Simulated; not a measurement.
**Ga$_{2}$S$_{3}$: the gap from level to level**

A database entry relaxed whole under r2SCAN at zero pressure (Cc, No. 9):

```
Ga S
1.0
     5.62729   -3.22865    0.01805
     5.62729    3.22865    0.01805
    -3.66268    0.00000    6.03548
Ga S
4 6
Direct
  0.63934 0.44412 0.12624
  0.44412 0.63934 0.62624
  0.26721 0.13432 0.11625
  0.13432 0.26721 0.61625
  0.90954 0.08790 0.98230
  0.08790 0.90954 0.48230
  0.42462 0.25062 0.49920
  0.25062 0.42462 0.99920
  0.58345 0.75747 0.00882
  0.75747 0.58345 0.50882
```

Its volume is 21.97 Å³ an atom, +3.0 % against the entry's 21.34, a measured cell (2001, 294 K).

Single points on this cell with plane-wave PAW DFT (r2SCAN 500 eV, hybrids 420 eV; fermi-dirac occupations of width 0.020 eV; no moments): r2SCAN on a 6×6×4 Γ-centred mesh; HSE06 on a 4×4×2 Γ-centred mesh; PBE0 on a 4×4×2 Γ-centred mesh.

Task: What does each level give for gap and charges?

Result: The runs give:

```json
{"level": "r2SCAN", "gap (eV), or kind": "2.33", "pressure (GPa)": "0.0", "Bader charge of Ga (e)": "+1.33", "Bader charge of S (e)": "-0.88"}
{"level": "HSE06", "gap (eV), or kind": "2.95", "pressure (GPa)": "0.5", "Bader charge of Ga (e)": "+1.36", "Bader charge of S (e)": "-0.90"}
{"level": "PBE0", "gap (eV), or kind": "3.65", "pressure (GPa)": "0.3", "Bader charge of Ga (e)": "+1.36", "Bader charge of S (e)": "-0.90"}
```

Under r2SCAN the gap is 2.33 eV, over mesh and band path. HSE06 moves it by +0.62 eV and PBE0 by +1.32 eV; PBE0 keeps its exact exchange at long range, which widens the gap over HSE06's by 0.69 eV on their common mesh.

Caveats: the relaxation kept the start's symmetry; HSE06 is read on its mesh and at the zone's corners, PBE0 on its mesh alone; hybrid pressures are good to a few tenths of a GPa; pressure is positive in compression.

Run times: 4 timed runs behind this (inputs of 10 atoms) needed 62 s to 4 min of wall time each, on 4 threads of Intel Xeon Platinum 8488C (Sapphire Rapids). Launch command: `dft run input.yaml --threads 4 --pin off --max-ram 10240MiB --backend cpu --events-out ev --progress --plain --runs-dir out`. The hosts were shared with other jobs. The program was a development build.
